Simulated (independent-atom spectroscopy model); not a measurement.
Calculated for a thin film: kinematic factor at the mean atomic weight, Rutherford cross section in the laboratory frame with L'Ecuyer screening, area = atoms × cross section. Energy loss, isotope splitting and nuclear resonances are left out, resolution is ideal, and atoms about as light as the ion give no peak. Conditions: 2.3 MeV ⁴He ions, scattering angle 120°.

Question: Which composition gives this spectrum?

| energy (keV) | relative intensity |
| --- | --- |
| 1066 | 4.4 |
| 1998 | 100.0 |

In this model the signal per atom, relative to the largest, is 0.0438 for the peak at 1066, 1.00 for the peak at 1998.

A. Rb₂O
B. Rb₂O₃
C. Rb₃O
D. RbO

Answer: D. Assignments: 1066 O, 1998 Rb. Intensity over signal per atom gives O 4.4/0.0438 ≈ 100, Rb 100.0/1.00 ≈ 100, in the ratio 1 : 1.
